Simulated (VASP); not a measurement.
Input of a VASP 6.6.1 run:

The input INCAR:

```
PREC = Accurate ; ENCUT = 520
EDIFF = 1E-8 ; ISMEAR = 0
SIGMA = 0.02 ; LREAL = F
LASPH = T ; NELM = 80
ALGO = Normal ; ISIF = 2
LWAVE = F ; LCHARG = F
GGA = PE ; LEFG = T
```

File KPOINTS:

```
Automatic mesh
0
Gamma
  8 8 4
```

The input POSCAR:

```
CuCl
1.0
    3.9100000000      0.0000000000      0.0000000000
   -1.9550000000      3.3861593288      0.0000000000
    0.0000000000      0.0000000000      6.4200000000
Cu Cl
2 2
Direct
    0.6666666667      0.3333333333      0.5000000000
    0.3333333333      0.6666666667      0.0000000000
    0.6666666667      0.3333333333      0.8850000000
    0.3333333333      0.6666666667      0.3850000000
```

Potentials or basis: VASP PAW PBE potentials, release 64 (Cu, Cl).

Run with:

```console
$ cat potpaw_PBE.64/Cu/POTCAR potpaw_PBE.64/Cl/POTCAR > POTCAR
$ mpirun -np 1 vasp_std > vasp.out
```

**Question.** Predict the band gap on the k mesh.

**Answer.** 0.44 eV, direct.

**Question.** Predict the largest force.

**Answer.** 0.047 eV/Å.

Forces in eV/Å, atoms in the order of the input:
```
Cu   0.000  0.000  0.047
Cu   0.000  0.000  0.047
Cl   0.000  0.000 -0.047
Cl   0.000  0.000 -0.047
```

As with any semilocal functional, this PBE gap is likely too small.

Timing: the VASP run behind this (4 atoms in its input) took 37 s (wall time) on one MPI rank of Intel Xeon 6975P-C (Granite Rapids). The host was shared with other jobs, which can slow a run.
